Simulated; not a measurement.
# TiS2: lattice vibrations and screening, part 2 of 4

This session takes TiS2 and sets out to relax the cell, relax to small forces and stress, get the zone-centre modes and read the electric field gradients at the nuclei.

DFT PBE, scalar-relativistic, plane waves, PAW. The steps go on from the part before.

## (3) Full relaxation

input.yaml

```yaml
crystal:
  lattice:
    - [0.0, 4.9042396608, 4.9042396608]
    - [4.9042396608, 0.0, 4.9042396608]
    - [4.9042396608, 4.9042396608, 0.0]
  atoms:
    - { symbol: Ti, position: [0.125, 0.125, 0.625] }
    - { symbol: Ti, position: [0.125, 0.625, 0.125] }
    - { symbol: Ti, position: [0.625, 0.125, 0.125] }
    - { symbol: Ti, position: [0.125, 0.125, 0.125] }
    - { symbol: S, position: [0.37242095, 0.37242095, 0.37242095] }
    - { symbol: S, position: [0.36726285, 0.87757905, 0.87757905] }
    - { symbol: S, position: [0.87757905, 0.87757905, 0.36726285] }
    - { symbol: S, position: [0.87757905, 0.36726285, 0.87757905] }
    - { symbol: S, position: [0.87757905, 0.87757905, 0.87757905] }
    - { symbol: S, position: [0.88273715, 0.37242095, 0.37242095] }
    - { symbol: S, position: [0.37242095, 0.88273715, 0.37242095] }
    - { symbol: S, position: [0.37242095, 0.37242095, 0.88273715] }
basis:
  ecutwfc: 420
kpoints:
  mp_grid: { grid: [6, 6, 6] }
hamiltonian:
  xc: pbe
scf:
  occupations: { method: gaussian, width: 0.1 }
output:
  forces: true
  stress: true
  eigenvalues: true
  write_density: true
  write_potential: true
  elf: true
  volumetric_format: npy
relax:
  adjacent_minimum: "off"
  f_tol: 0.005
  max_steps: 80
  cell: { stress_tol: 0.05 }
```

On the command line:

```
$ dft run input.yaml --threads 8 --pin off --max-ram 22528MiB --backend cpu --events-out ev --progress --plain --runs-dir out
```

Standard output:

```text
Warning: RAYON_NUM_THREADS=8 ignored (pool sized by the plan → 8); use --threads N
Engine: dft, aarch64-unknown-linux-gnu
Pseudopotentials: kind: paw
Pseudopotential: Ti, paw, valence charge 12, recommended cutoff 420 eV (normal), Ti.paw
Pseudopotential: S, paw, valence charge 6, recommended cutoff 420 eV (normal), S.paw
Functional definition: PBE
  parameter kappa = 0.804
  parameter beta = 0.06672455060314922
  exchange = pbe_x(kappa = kappa, mu = beta*pi^2/3)
  correlation = pbe_c(beta = beta)
Crystal: 12 atoms, lattice volume = 235.909 Å³
Basis set: ecut = 420 eV, 4645 PW (Γ), exchange–correlation on 96×96×96 points (8 copies of the dense FFT grid, shifted against one another)
Bands: 60, of which v1, the nominal top of the filled ones, is band 48 counted from 1 (47 counted from 0)
Symmetry: 48 space group operations
Space group: Fd-3m (ITA 227), of the structure as read, at distance tolerance 6.2e-5 Å
k-points: 16 of 216
Non-local potential: Ti, projectors of the file, l = 0: 3, l = 1: 2, l = 2: 3, l = 3: 1
Non-local potential: S, projectors of the file, l = 0: 2, l = 1: 2, l = 2: 2
PAW form: soft (Blöchl's): semilocal exchange-correlation on the pseudo side does not see the compensation charge
PAW one-centre angular grid: Ti, 590 points (default); XC on 64 Gauss nodes
PAW one-centre angular grid: S, 110 points (default); XC on 64 Gauss nodes
Initial density: superposition of atomic densities (neutral atoms: chi_scale 0, normalization atom), corrected by the library's trained network
Initial wavefunctions: pseudopotential atomic-orbital guess
Functional: x = pbe(κ = 0.804, μ = 0.2195149727645171), c = pbe(β = 0.06672455060314922)
SCF iter   1: F=—  HF=-17230.534078 eV  |F-HF|=—  |Δ(HF+E_count)|=         —  Δρ=3.49e-3  dr2=4.18e-2  ethr=1.77e-3  ⟨swp⟩=5.0  Hψ=3499  notcnv=0
preconditioner: auto → Resta (q_TF=auto, 2.349 Å⁻¹)  ε∞=9.9  [insulator: Δε(μ)=0.258 eV  Ē_g=6.473 eV  σ=0.100 eV  W_gap=0.85  n_scr=58 (ndim 8)  ℏωp=19.3 eV  f_vac=0.020  D(μ)=0.31/eV (n_scr^D=0)  ε∞_Penn≈9.9]
SCF iter   2: F=—  HF=-17230.528976 eV  |F-HF|=—  |Δ(HF+E_count)|=   5.10e-3  Δρ=2.65e-3  dr2=2.32e-2  ethr=4.35e-5  ⟨swp⟩=3.0  Hψ=1942  notcnv=0  defer=71
SCF iter   3: F=—  HF=-17230.526479 eV  |F-HF|=—  |Δ(HF+E_count)|=   2.50e-3  Δρ=1.12e-3  dr2=3.50e-3  ethr=2.42e-5  ⟨swp⟩=2.0  Hψ=1158  notcnv=0  defer=71
SCF iter   4: F=—  HF=-17230.526059 eV  |F-HF|=—  |Δ(HF+E_count)|=   4.20e-4  Δρ=1.87e-4  dr2=1.63e-4  ethr=3.65e-6  ⟨swp⟩=2.0  Hψ=1392  notcnv=0  defer=71
SCF iter   5: F=—  HF=-17230.526021 eV  |F-HF|=—  |Δ(HF+E_count)|=   3.78e-5  Δρ=6.19e-5  dr2=1.68e-5  ethr=1.69e-7  ⟨swp⟩=2.0  Hψ=1398  notcnv=0  defer=71
SCF iter   6: F=—  HF=-17230.525854 eV  |F-HF|=—  |Δ(HF+E_count)|=   1.67e-4  Δρ=1.64e-5  dr2=8.60e-7  ethr=1.75e-8  ⟨swp⟩=2.1  Hψ=1283  notcnv=0  defer=64
SCF iter   7: F=-17230.525855 eV  HF=-17230.525855 eV  |F-HF|=4.69e-8  |Δ(HF+E_count)|=   5.20e-7  Δρ=4.07e-6  dr2=6.40e-8  ethr=1.04e-10  ⟨swp⟩=13.7  Hψ=6949  notcnv=0
SCF 1 converged in 7 iterations: F = -17230.525855 eV  dr2 = 6.40e-8
relax step   1: F+E_penalty+E_count = -17230.52585479 eV  Δ(F+E_penalty+E_count) = +0.000e0 eV  max|allowed force component| = 5.682e-2 eV/Å  Δτ_max = 0.0000 Å  P = +0.708 GPa  Ω = 235.909 Å³  (7 SCF iters, dr2 threshold 1.00e-7 eV, accepted)
Crystal: 12 atoms, lattice volume = 236.686 Å³
Initial density: handed on by an earlier stage of this run
Initial wavefunctions: those handed on with the density
iter 1 solved again at ethr=3.63e-6 eV; its pass at ethr=3.10e-3 eV (dr2=3.48e-3 eV) is discarded
SCF iter   1: F=—  HF=-17230.530279 eV  |F-HF|=—  |Δ(HF+E_count)|=         —  Δρ=7.13e-4  dr2=3.26e-3  ethr=3.63e-6  ⟨swp⟩=2.8  Hψ=3929  notcnv=0
preconditioner: auto → Resta (q_TF=auto, 2.347 Å⁻¹)  ε∞=10.0  [insulator: Δε(μ)=0.274 eV  Ē_g=6.423 eV  σ=0.100 eV  W_gap=0.91  n_scr=58 (ndim 8)  ℏωp=19.3 eV  f_vac=0.020  D(μ)=0.34/eV (n_scr^D=0)  ε∞_Penn≈10.0]
SCF iter   2: F=—  HF=-17230.530072 eV  |F-HF|=—  |Δ(HF+E_count)|=   2.07e-4  Δρ=6.35e-4  dr2=1.26e-3  ethr=3.39e-6  ⟨swp⟩=2.0  Hψ=1304  notcnv=0
SCF iter   3: F=—  HF=-17230.529902 eV  |F-HF|=—  |Δ(HF+E_count)|=   1.71e-4  Δρ=1.59e-4  dr2=2.01e-4  ethr=1.31e-6  ⟨swp⟩=2.0  Hψ=1275  notcnv=0
SCF iter   4: F=—  HF=-17230.529659 eV  |F-HF|=—  |Δ(HF+E_count)|=   2.43e-4  Δρ=4.60e-5  dr2=9.75e-6  ethr=2.09e-7  ⟨swp⟩=2.0  Hψ=1341  notcnv=0
SCF iter   5: F=-17230.529658 eV  HF=-17230.529658 eV  |F-HF|=6.69e-8  |Δ(HF+E_count)|=   6.13e-7  Δρ=1.18e-5  dr2=6.61e-7  ethr=1.25e-9  ⟨swp⟩=7.6  Hψ=6779  notcnv=0
SCF 2 converged in 5 iterations: F = -17230.529658 eV  dr2 = 6.61e-7
relax step   2: F+E_penalty+E_count = -17230.52965830 eV  Δ(F+E_penalty+E_count) = -3.804e-3 eV  max|allowed force component| = 1.031e-2 eV/Å  Δτ_max = 0.0065 Å  P = +0.024 GPa  Ω = 236.686 Å³  energy of the carried Pulay correction = -4.154e-5 eV  (5 SCF iters, dr2 threshold 1.20e-6 eV, accepted)
Crystal: 12 atoms, lattice volume = 237.512 Å³
iter 1 solved again at ethr=1.51e-6 eV; its pass at ethr=3.10e-3 eV (dr2=1.45e-3 eV) is discarded
SCF iter   1: F=—  HF=-17230.530210 eV  |F-HF|=—  |Δ(HF+E_count)|=         —  Δρ=4.07e-4  dr2=1.25e-3  ethr=1.51e-6  ⟨swp⟩=2.8  Hψ=4112  notcnv=0
preconditioner: auto → Resta (q_TF=auto, 2.346 Å⁻¹)  ε∞=10.0  [insulator: Δε(μ)=0.270 eV  Ē_g=6.411 eV  σ=0.100 eV  W_gap=0.89  n_scr=58 (ndim 8)  ℏωp=19.3 eV  f_vac=0.021  D(μ)=0.34/eV (n_scr^D=0)  ε∞_Penn≈10.0]
SCF iter   2: F=—  HF=-17230.530092 eV  |F-HF|=—  |Δ(HF+E_count)|=   1.17e-4  Δρ=3.67e-4  dr2=4.13e-4  ethr=1.30e-6  ⟨swp⟩=2.0  Hψ=1293  notcnv=0
SCF iter   3: F=—  HF=-17230.530041 eV  |F-HF|=—  |Δ(HF+E_count)|=   5.13e-5  Δρ=1.27e-4  dr2=1.48e-4  ethr=4.30e-7  ⟨swp⟩=2.0  Hψ=1268  notcnv=0
SCF iter   4: F=—  HF=-17230.530014 eV  |F-HF|=—  |Δ(HF+E_count)|=   2.70e-5  Δρ=5.54e-5  dr2=2.98e-5  ethr=1.54e-7  ⟨swp⟩=2.2  Hψ=1268  notcnv=0
SCF iter   5: F=—  HF=-17230.529964 eV  |F-HF|=—  |Δ(HF+E_count)|=   4.96e-5  Δρ=1.54e-5  dr2=2.10e-6  ethr=3.10e-8  ⟨swp⟩=2.0  Hψ=1331  notcnv=0
SCF iter   6: F=—  HF=-17230.529832 eV  |F-HF|=—  |Δ(HF+E_count)|=   1.33e-4  Δρ=2.50e-6  dr2=2.74e-8  ethr=2.19e-9  ⟨swp⟩=2.0  Hψ=1355  notcnv=0
SCF iter   7: F=-17230.529832 eV  HF=-17230.529832 eV  |F-HF|=3.04e-9  |Δ(HF+E_count)|=   6.52e-8  Δρ=5.86e-7  dr2=1.11e-9  ethr=6.92e-12  ⟨swp⟩=7.9  Hψ=5351  notcnv=0
SCF 3 converged in 7 iterations: F = -17230.529832 eV  dr2 = 1.11e-9
relax step   3: F+E_penalty+E_count = -17230.52983160 eV  Δ(F+E_penalty+E_count) = -1.733e-4 eV  max|allowed force component| = 2.202e-3 eV/Å  Δτ_max = 0.0047 Å  P = -0.041 GPa  Ω = 237.512 Å³  energy of the carried Pulay correction = -8.558e-5 eV  (7 SCF iters, dr2 threshold 6.64e-9 eV, accepted)
Initial wavefunctions: pseudopotential atomic-orbital guess (no wavefunctions were taken with the density)
iter 1 solved again at ethr=7.89e-8 eV; its pass at ethr=3.10e-3 eV (dr2=7.58e-5 eV) is discarded
SCF iter   1: F=—  HF=-17230.529977 eV  |F-HF|=—  |Δ(HF+E_count)|=         —  Δρ=4.70e-5  dr2=1.13e-7  ethr=7.89e-8  ⟨swp⟩=3.2  Hψ=6046  notcnv=0
preconditioner: auto → Resta (q_TF=auto, 2.346 Å⁻¹)  ε∞=10.1  [insulator: Δε(μ)=0.272 eV  Ē_g=6.407 eV  σ=0.100 eV  W_gap=0.90  n_scr=58 (ndim 8)  ℏωp=19.3 eV  f_vac=0.021  D(μ)=0.34/eV (n_scr^D=0)  ε∞_Penn≈10.1]
SCF iter   2: F=—  HF=-17230.529880 eV  |F-HF|=—  |Δ(HF+E_count)|=   9.72e-5  Δρ=2.38e-5  dr2=3.00e-8  ethr=1.17e-10  ⟨swp⟩=2.2  Hψ=1729  notcnv=0
SCF iter   3: F=—  HF=-17230.529907 eV  |F-HF|=—  |Δ(HF+E_count)|=   2.73e-5  Δρ=2.15e-6  dr2=1.77e-8  ethr=3.12e-11  ⟨swp⟩=2.0  Hψ=1471  notcnv=0
SCF iter   4: F=—  HF=-17230.529907 eV  |F-HF|=—  |Δ(HF+E_count)|=   3.80e-9  Δρ=3.19e-7  dr2=1.78e-10  ethr=1.85e-11  ⟨swp⟩=2.0  Hψ=1165  notcnv=0
SCF iter   5: F=-17230.529907 eV  HF=-17230.529907 eV  |F-HF|=2.15e-10  |Δ(HF+E_count)|=   1.70e-9  Δρ=1.52e-7  dr2=9.32e-11  ethr=1.00e-12  ⟨swp⟩=6.8  Hψ=4487  notcnv=0
SCF 4 converged in 5 iterations: F = -17230.529907 eV  dr2 = 9.32e-11
relax step   4: F+E_penalty+E_count = -17230.52990708 eV  Δ(F+E_penalty+E_count) = -7.549e-5 eV  max|allowed force component| = 2.197e-3 eV/Å  Δτ_max = 0.0000 Å  P = -0.041 GPa  Ω = 237.512 Å³  stress off target by 4.09e-2 GPa  SCF on the basis re-selected at this cell (its energy is not comparable with the rows above)  (5 SCF iters)
basis re-selected at this cell: Δ(F+E_penalty+E_count) = -7.549e-5 eV, ΔP = -0.000 GPa vs the last step (what re-selecting the basis moved, of the pressure what is left beyond the Pulay correction that the steps carried, after the strain that the cell walked since its last selection, with what the two solves' SCF thresholds leave and, on support functions, any second-order correction that the steps lacked; it is no measure of the basis error at this ecutwfc). This SCF's stress stands 4.09e-2 GPa from its target on what of the cell is left free (relax.cell.stress_tol is 5.00e-2 GPa) and its largest allowed force component is 2.20e-3 eV/Å (relax.f_tol is 5.00e-3 eV/Å): within both
SCF converged after 5 iterations
Free energy (F): -17230.529907 eV
Harris-Foulkes:  -17230.529907 eV  (|F-HF|=2.15e-10)
Internal energy: -17230.528185 eV  (E = F + TS)
E sigma→0 (E₀):  -17230.529046 eV
Entropy (-TS):   -0.001722 eV (-0.143 meV/atom)
Fermi energy:    7.239491 eV
--- Per-component energies (eV) ---
  E_band       = -900.805993
  E_kinetic    = 1938.279901
  E_local      = -6450.457115  (includes V_loc(G=0)·N_el)
  E_nonlocal   = 250.805812
  E_hartree    = 2631.929664
  E_xc         = -1168.787342
  E_vxc        = -1189.802719  (∫ρ·V_xc dr)
  E_paw        = -8986.838982  (= ΣΔE_a)
  E_vpaw       = -713.492391  (= ΣTr[D̂ρ^β])
  E_aug_tail   = 0.000513  (compensation charges beyond the density's cutoff)
  E_ewald      = -5445.460636
  E_smearing   = -0.001722  (= −TS)
  E_closure    = 0.000000  (closes the sum)
  Σ components = -17230.529907   (vs F -17230.529907, Δ=0.00e0)
--- Forces (eV/Å), atoms counted from 1 ---
  atom   1  Ti    -0.00000000     0.00000000    -0.00000000
  atom   2  Ti    -0.00000000    -0.00000000     0.00000000
  atom   3  Ti    -0.00000000     0.00000000    -0.00000000
  atom   4  Ti     0.00000000     0.00000000    -0.00000000
  atom   5  S      0.00219673     0.00219673     0.00219673
  atom   6  S     -0.00219673     0.00219673     0.00219673
  atom   7  S      0.00219673     0.00219673    -0.00219673
  atom   8  S      0.00219673    -0.00219673     0.00219673
  atom   9  S     -0.00219673    -0.00219673    -0.00219673
  atom  10  S      0.00219673    -0.00219673    -0.00219673
  atom  11  S     -0.00219673     0.00219673    -0.00219673
  atom  12  S     -0.00219673    -0.00219673     0.00219673
  max |Σ_I F_I| component: 2.30e-17 eV/Å
--- Stress (GPa, compression-positive) ---
       -0.040881      -0.000000      -0.000000
       -0.000000      -0.040881      -0.000000
       -0.000000      -0.000000      -0.040881
  P = ⅓ Tr σ = -0.0409 GPa (-0.409 kbar)
--- Band table (eV; the first three rows and the last of 16) ---
  k-point 0: bands = ["-50.3326", "-50.3233", "-50.3233", "-50.3233", "-26.6571", "-26.5937", "-26.5937", "-26.5937", "-26.5629", "-26.5629", "-26.5276", "-26.5276", "-26.5276", "-26.5273", "-26.5273", "-26.5273", "-6.2849", "-4.6595", "-4.6503", "-4.6503", "-4.6503", "-4.5940", "-4.5940", "-4.5940", "2.0460", "2.0875", "2.0875", "2.0875", "3.0760", "3.0760", "3.2390", "4.3244", "4.3244", "4.6749", "4.6749", "4.6749", "5.2383", "5.2383", "5.2383", "5.7110", "5.7110", "5.7110", "5.7447", "5.7447", "5.7447", "6.9814", "6.9814", "7.3330", "7.3330", "7.3330", "7.6069", "8.0996", "8.0996", "8.0996", "8.7713", "8.7713", "8.7713", "9.0566", "9.0566", "9.0566"]
  k-point 1: bands = ["-50.3321", "-50.3237", "-50.3233", "-50.3233", "-26.6521", "-26.5925", "-26.5912", "-26.5912", "-26.5621", "-26.5621", "-26.5339", "-26.5307", "-26.5307", "-26.5275", "-26.5275", "-26.5273", "-6.2069", "-4.7963", "-4.6725", "-4.6725", "-4.6654", "-4.5829", "-4.5758", "-4.5758", "2.1735", "2.2011", "2.2011", "2.3484", "3.1033", "3.1033", "3.2935", "4.2728", "4.2728", "4.6063", "4.6136", "4.6136", "5.0708", "5.2006", "5.2006", "5.4519", "5.4834", "5.4834", "5.7702", "5.7702", "5.8248", "6.7531", "7.0607", "7.0607", "7.3809", "7.3809", "7.7975", "8.2145", "8.2145", "8.3084", "8.7700", "8.7710", "8.7710", "9.0363", "9.0363", "9.0523"]
  k-point 2: bands = ["-50.3310", "-50.3248", "-50.3233", "-50.3233", "-26.6411", "-26.5874", "-26.5859", "-26.5859", "-26.5586", "-26.5586", "-26.5503", "-26.5396", "-26.5396", "-26.5275", "-26.5275", "-26.5273", "-5.9922", "-5.1204", "-4.7017", "-4.7017", "-4.6831", "-4.5745", "-4.5544", "-4.5544", "2.4909", "2.4912", "2.4912", "3.0450", "3.1663", "3.1663", "3.3875", "4.0851", "4.0851", "4.4962", "4.5022", "4.5022", "4.6437", "4.7867", "4.7867", "4.9538", "5.5222", "5.5222", "5.7799", "5.8534", "5.8534", "6.0312", "6.9286", "6.9286", "7.6044", "7.6044", "8.1021", "8.4373", "8.4373", "8.4614", "8.7582", "8.7582", "8.7667", "8.9948", "8.9948", "9.0124"]
  k-point 15: bands = ["-50.3279", "-50.3279", "-50.3233", "-50.3233", "-26.6101", "-26.6101", "-26.5701", "-26.5701", "-26.5604", "-26.5604", "-26.5531", "-26.5531", "-26.5401", "-26.5401", "-26.5311", "-26.5311", "-5.4470", "-5.4470", "-4.9830", "-4.9830", "-4.6002", "-4.6002", "-4.4898", "-4.4898", "3.0359", "3.0359", "3.3155", "3.3155", "3.3623", "3.3623", "3.7050", "3.7050", "3.9467", "3.9467", "4.2882", "4.2882", "4.5455", "4.5455", "4.8053", "4.8053", "5.2496", "5.2496", "5.3958", "5.3958", "5.9374", "5.9374", "6.1591", "6.1591", "7.9703", "7.9703", "8.3056", "8.3056", "8.7282", "8.7282", "8.8130", "8.8130", "9.0845", "9.0845", "9.2537", "9.2537"]
--- Relaxed structure (3 steps of the walk, 3 accepted, 1 SCFs on fresh bases) ---
  F+E_penalty+E_count = -17230.52990708 eV   max|allowed force component| = 2.197e-3 eV/Å   (the final SCF, on the basis selected at the relaxed cell)
  cell:  # Å, volume = 237.5121 Å³
    - [1.4012273090462873e-34, 4.915321559910004, 4.915321559910004]
    - [4.915321559910004, 6.050754289063514e-35, 4.915321559910004]
    - [4.915321559910004, 4.915321559910004, 9.872283313735207e-35]
  atoms:
    - { symbol: Ti, position: [0.125, 0.125, 0.6250000000000001] }
    - { symbol: Ti, position: [0.125, 0.6250000000000001, 0.12499999999999994] }
    - { symbol: Ti, position: [0.6250000000000001, 0.125, 0.12499999999999994] }
    - { symbol: Ti, position: [0.125, 0.125, 0.125] }
    - { symbol: S, position: [0.37252893417235156, 0.37252893417235156, 0.37252893417235156] }
    - { symbol: S, position: [0.36758680251705456, 0.8774710658276486, 0.8774710658276484] }
    - { symbol: S, position: [0.8774710658276486, 0.8774710658276486, 0.36758680251705456] }
    - { symbol: S, position: [0.8774710658276486, 0.36758680251705456, 0.8774710658276484] }
    - { symbol: S, position: [0.8774710658276486, 0.8774710658276486, 0.8774710658276486] }
    - { symbol: S, position: [0.8824131974829451, 0.37252893417235156, 0.37252893417235156] }
    - { symbol: S, position: [0.37252893417235144, 0.8824131974829452, 0.37252893417235167] }
    - { symbol: S, position: [0.37252893417235156, 0.37252893417235156, 0.8824131974829453] }
```

Run time: 11 s. Hardware: 8 threads of an Arm CPU, shared host; peak memory 1.1 GiB.

Relaxation path:

| step | E - E(step 1) (eV/cell) | largest force component (eV/Å) | pressure (GPa) | volume (Å³) |
| --- | --- | --- | --- | --- |
| 1 | 0.0000 | 0.0568 | 0.71 | 235.91 |
| 2 | -0.0038 | 0.0103 | 0.02 | 236.69 |
| 3 | -0.0040 | 0.0022 | -0.04 | 237.51 |
| 4 | -0.0041 | 0.0022 | -0.04 | 237.51 |

Step 1 is the start. Step 4 repeats the geometry before it on a plane-wave basis chosen anew for that cell, so its energy need not be comparable with the rows above.

|  | before | after | change |
| --- | --- | --- | --- |
| a (Å) | 6.936 | 6.951 | +0.2 % |
| b (Å) | 6.936 | 6.951 | +0.2 % |
| c (Å) | 6.936 | 6.951 | +0.2 % |
| volume (Å³/atom) | 19.66 | 19.79 | +0.7 % |
| shortest distance (Å) | 2.427 | 2.434 | +0.3 % |
| space group (0.01 Å) | Fd-3m | Fd-3m | same |

The run keeps the 48 symmetry operations of the start, so it could not have lowered the symmetry.

Density in a lattice plane of the grid's cell (edges 6.95 and 6.95 Å, at 0.368 of the third edge), which holds S.

Values in e/Å³, 12 rows by 12 columns:
```
0.53 0.13 0.22 0.93 0.56 0.99 0.55 0.14 0.22 0.91 0.68 1.07
0.91 0.20 0.10 0.40 1.06 0.84 0.89 0.20 0.10 0.41 1.04 0.68
0.74 0.22 0.06 0.08 0.36 0.78 0.62 0.19 0.05 0.10 0.41 0.91
0.28 0.15 0.07 0.05 0.06 0.13 0.16 0.09 0.05 0.05 0.10 0.22
0.11 0.11 0.15 0.21 0.16 0.07 0.04 0.04 0.09 0.19 0.20 0.14
0.19 0.12 0.29 0.74 0.86 0.41 0.09 0.04 0.16 0.62 0.89 0.55
0.59 0.18 0.27 0.95 0.71 1.05 0.41 0.07 0.13 0.78 0.84 0.99
1.02 0.29 0.17 0.54 0.97 0.71 0.86 0.16 0.06 0.36 1.06 0.56
0.83 0.33 0.13 0.18 0.54 0.95 0.74 0.21 0.05 0.08 0.40 0.93
0.31 0.22 0.14 0.13 0.17 0.27 0.29 0.15 0.07 0.06 0.10 0.22
0.11 0.14 0.22 0.33 0.29 0.18 0.12 0.11 0.15 0.22 0.20 0.13
0.17 0.11 0.31 0.83 1.02 0.59 0.19 0.11 0.28 0.74 0.91 0.53
```
Columns run along the first of these edges and rows up along the second, over one cell in 12 and 12 even steps from the bottom left corner. Atoms in the plane (fractional): S at (0.37, 0.37), S at (0.88, 0.88), S at (0.88, 0.37), S at (0.37, 0.88).

ELF in the same plane.

Ten even steps from '0' (0.02) to '9' (0.91):
```
831268963589731269985699
972148971038973148971048
985126995127985126885016
986202799989996202688767
986200268999996200258999
875200013689985100014688
542100000025541000001235
111124553100000013553211
000257898751000158888752
310368999997300279999987
741268976899830169997788
873258861069971048983027
885236873028994016996104
886313688558996102699756
886311368889986200268998
875310024788875200014788
543211112345542101101234
111235554321111124544211
000257888752100257888752
300368888887300279999997
```
Columns run along the first of these edges and rows up along the second, over one cell in 24 and 20 even steps from the bottom left corner. Atoms in the plane (fractional): S at (0.37, 0.37), S at (0.88, 0.88), S at (0.88, 0.37), S at (0.37, 0.88).

Both are smooth fields of the valence electrons: close to the nuclei they are not physical.

Maxima of ELF outside the ion cores: 0.92 beside S, off the lines to its neighbours, 0.8 Å from S; 0.88 on the S–Ti line, 0.9 Å from S.

(Continued in part 3 of 4.)
